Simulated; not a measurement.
Two inputs for Si with Cd replacing Si

Cell: a supercell of Si (space group P6_3/mmc) built from an entry of the Crystallography Open Database (COD), with all atoms left at the host's positions.

```xyz
48
Lattice="11.3844 0.0000 0.0000 -3.7948 6.5728 0.0000 0.0000 0.0000 12.7099" Properties=species:S:1:pos:R:3 pbc="T T T"
Si    0.0000    0.0000    5.1628
Si   -1.8974    3.2864    5.1628
Si    3.7948    0.0000    5.1628
Si    1.8974    3.2864    5.1628
Si    7.5896    0.0000    5.1628
Si    5.6922    3.2864    5.1628
Si    0.0000    0.0000   11.5177
Si   -1.8974    3.2864   11.5177
Si    3.7948    0.0000   11.5177
Si    1.8974    3.2864   11.5177
Si    7.5896    0.0000   11.5177
Si    5.6922    3.2864   11.5177
Si    0.0000    0.0000    1.1922
Si   -1.8974    3.2864    1.1922
Si    3.7948    0.0000    1.1922
Si    1.8974    3.2864    1.1922
Si    7.5896    0.0000    1.1922
Si    5.6922    3.2864    1.1922
Si    0.0000    0.0000    7.5471
Si   -1.8974    3.2864    7.5471
Si    3.7948    0.0000    7.5471
Si    1.8974    3.2864    7.5471
Si    7.5896    0.0000    7.5471
Si    5.6922    3.2864    7.5471
Cd    0.0000    2.1909    4.3684
Si   -1.8974    5.4773    4.3684
Si    3.7948    2.1909    4.3684
Si    1.8974    5.4773    4.3684
Si    7.5896    2.1909    4.3684
Si    5.6922    5.4773    4.3684
Si    1.8974    1.0955   10.7233
Si    0.0000    4.3819   10.7233
Si    5.6922    1.0955   10.7233
Si    3.7948    4.3819   10.7233
Si    9.4870    1.0955   10.7233
Si    7.5896    4.3819   10.7233
Si    0.0000    2.1909    1.9866
Si   -1.8974    5.4773    1.9866
Si    3.7948    2.1909    1.9866
Si    1.8974    5.4773    1.9866
Si    7.5896    2.1909    1.9866
Si    5.6922    5.4773    1.9866
Si    1.8974    1.0955    8.3415
Si    0.0000    4.3819    8.3415
Si    5.6922    1.0955    8.3415
Si    3.7948    4.3819    8.3415
Si    9.4870    1.0955    8.3415
Si    7.5896    4.3819    8.3415
```

Sites (sets of like atoms) are named by element and the number of their first atom in this list.

Reference run. The numbers come from a DFT calculation (PBE, plane waves and PAW, scalar-relativistic, 420 eV cutoff, Γ-centred 2×3×2 k-points, Fermi–Dirac smearing 0.01 eV, cell charge -2).

Problem. The input is changed as follows: `hamiltonian.xc`: pbe → pbesol; `scf.lower_state_search`: not typed → standard; `scf.occupations.method`: fermi_dirac → cold; `scf.occupations.width`: 0.01 → 0.1. What happens to V_zz (10²¹ V/m²) and η?

Solution. 

| site | atom | V_zz reference | η reference | V_zz changed | η changed |
| --- | --- | --- | --- | --- | --- |
| Si1 | 1 | -3.21 | 0.43 | -2.97 | 0.44 |
| Si2 | 2 | -2.61 | 0.69 | -2.41 | 0.70 |
| Si4 | 4 | -4.47 | 0.32 | -4.32 | 0.33 |
| Si13 | 13 | 1.32 | 0.92 | 1.29 | 0.89 |
| Si14 | 14 | 1.32 | 0.81 | 1.29 | 0.78 |
| Si19 | 19 | -0.11 | 0.57 | 0.10 | 1.00 |
| Si22 | 22 | 0.14 | 0.98 | 0.13 | 0.70 |
| Cd | 25 | -5.13 | 0.81 | -5.38 | 0.92 |
| Si26 | 26 | 1.10 | 0.64 | 1.04 | 0.82 |
| Si30 | 30 | -1.34 | 1.00 | 1.31 | 0.99 |
| Si37 | 37 | -3.11 | 0.02 | -2.93 | 0.01 |
| Si48 | 48 | 1.01 | 0.41 | 0.97 | 0.35 |

The largest change of V_zz along a kept axis is on Cd, from -5.13 to -5.38. In per cent, |V_zz| changes by -7 to -3 on Si, +5 on Cd (all sites that start above 2). Where |V_zz| stays above 0.1 and the axes keep their order, η moves most on Si22, from 0.98 to 0.70. On Si30, Si19 the largest principal value lies along another axis in the second run, so the two V_zz can't be compared directly. The table leaves out 36 of the 48 sites, with |V_zz| up to 1.48; their tensors move by 0.05 at most along any direction. The statements above cover all sites. SCF iterations: 10 and 10.

On the reference run: The run isn't spin-polarised, and a state with spin may lie lower. The defect repeats with the cell of 48 atoms, so it feels its images: sites between two images don't show the values beside a lone defect, and zeros or small values of η there can come from the images' arrangement. Si carries a gradient in the pure host already, so the values there aren't the defect's effect alone. A uniform background compensates the cell's charge. The defect cell has no gap above 0.1 eV on its mesh, so the values can hang on the smearing and the k-mesh. Without spin–orbit coupling (the program notes it for Cd) the gradients can shift by some per cent, and by up to a factor of two, as the program warns. The neighbours have not yet relaxed around the defect (largest force 1.7 eV/Å), so a real crystal will differ.

Time and hardware: of two timed runs behind this (inputs of 48 atoms), the shorter needed 3.7 min of wall time and the longer 3.8 min, on one thread of Arm Neoverse V1. Launch command: `dft run input.yaml --threads 1 --pin off --max-ram 3072MiB --backend cpu --events-out ev --progress --plain --runs-dir out`. The machines were shared, and the program was a development build.
